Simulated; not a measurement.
The system is EuZn2P2.

```
Eu Zn P
1.0
     4.06419    0.00000    0.00000
    -2.03209    3.51969    0.00000
     0.00000    0.00000    6.91073
Eu Zn P
1 2 2
Cartesian
  0.0000 0.0000 0.0000
  0.0000 2.3465 4.3818
  2.0321 1.1732 2.5289
  0.0000 2.3465 1.8675
  2.0321 1.1732 5.0432
```

The cell is a database's computed one.

Base run:

- Program: an electronic-structure code
- Functional: PBEsol
- Potentials or basis: built-in PAW
- Cutoff: 420 eV (not typed: the program's choice for these potentials)
- k mesh: 6 × 6 × 4
- Occupations: fermi-dirac, width 0.05 eV
- Spin: collinear spin, ferromagnetic start
- Starting moments: [10.5, 0.0, 0.0, 0.0, 0.0] μB
- Fixed moment: 10.5 μB

Its results: pressure 1.1 GPa; site moments Eu +7.08; Zn +0.18; P +0.49 μB; largest force 0.692 eV/Å.

Task: The run is repeated on the same cell with these changes: fixed moment from 10.5 μB to 14 μB; moments at the start from [10.5, 0.0, 0.0, 0.0, 0.0] to [14.0, 0.0, 0.0, 0.0, 0.0]. What comes out?

Result: Pressure 11.8 GPa; site moments Eu +7.32; Zn +0.40; P +1.01 μB; largest force 0.517 eV/Å.

Caveats: the total moment is fixed, so each spin has its own Fermi level; a cell with one magnetic atom can't hold antiferromagnetic order, which such compounds often take; the PAW data sets come from PBE, with cores solved anew for the run's functional, which leaves a small shift of forces and pressure; the thresholds are loose for stress.

Run times: of two timed runs behind this (PBEsol single point; inputs of 5 atoms), the shorter needed 9.1 s of wall time and the longer 11 s, on 2 threads of Arm Neoverse V2. Launch command: `dft run input.yaml --threads 2 --pin off --max-ram 5632MiB --backend cpu --events-out ev --progress --plain --runs-dir out`. The hosts were shared, and the program was a development build.
